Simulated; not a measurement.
From the elastic tensor of NbN at 5 GPa (stress–strain coefficients) to moduli and sound speeds

Method: DFT PBEsol, scalar-relativistic, plane waves, PAW. Settings: 420 eV plane-wave cutoff, Γ-centred 18×18×8 mesh, Fermi-Dirac smearing of 0.15 eV. No spin polarisation.

It takes space group P6_3/mmc (No. 194, hexagonal). The conventional cell has a = 2.946 Å, b = 2.946 Å, c = 5.479 Å, α = 90.00°, β = 90.00°, γ = 120.00°. Nb (site symmetry -6m2) has 6 N at 2.18 Å as nearest neighbours. Around N (site symmetry -3m) lie 6 Nb at 2.18 Å.

In a metal, frequencies and elastic constants depend on the k mesh and the smearing, soft modes and shear constants most. Other phases may be more stable at this pressure.

Relaxed-ion constants (GPa, on the Cartesian axes of the calculation):
```
648.2 236.4 200.4   0.0   0.0   0.0
236.4 648.2 200.4   0.0   0.0   0.0
200.3 200.3 688.1   0.0   0.0   0.0
  0.0   0.0   0.0 221.3   0.0   0.0
  0.0   0.0   0.0   0.0 221.3   0.0
  0.0   0.0   0.0   0.0   0.0 205.9
```

Density 8.623 g/cm³; 4 atoms in 41.18 Å³.

The values that follow are for a polycrystal of randomly turned grains, by Hill's mean where one number stands.

With S = C⁻¹: B_V = (C11+C22+C33+2(C12+C13+C23))/9, G_V = (C11+C22+C33−C12−C13−C23+3(C44+C55+C66))/15, 1/B_R = S11+S22+S33+2(S12+S13+S23), 15/G_R = 4(S11+S22+S33−S12−S13−S23)+3(S44+S55+S66); Hill is their mean. Then v_l = √((B+4G/3)/ρ), v_t = √(G/ρ), v_m = [(2/v_t³+1/v_l³)/3]^(−1/3) and Θ = (ħ/k_B)·v_m·(6π²n/V)^(1/3) for n atoms in the volume V; E = 9BG/(3B+G), ν = (3B−2G)/(2(3B+G)) and A^U = 5G_V/G_R + B_V/B_R − 6.

- Bulk modulus, Voigt / Reuss / Hill: 362.1 / 362.1 / 362.1 GPa
- Shear modulus, Voigt / Reuss / Hill: 219.5 / 218.7 / 219.1 GPa
- Young's modulus: 547 GPa
- Poisson ratio: 0.248
- Pugh ratio B/G: 1.65
- Universal anisotropy index: 0.02
- Longitudinal and transverse sound speeds: 8711 and 5041 m/s
- Debye temperature from the mean sound speed: 766 K

This form isn't the usual stable structure of the compound at low pressure.

Cost: 1 run of about 2.4 core-minutes, on AMD EPYC 9R45 (Zen 5) (shared hosts).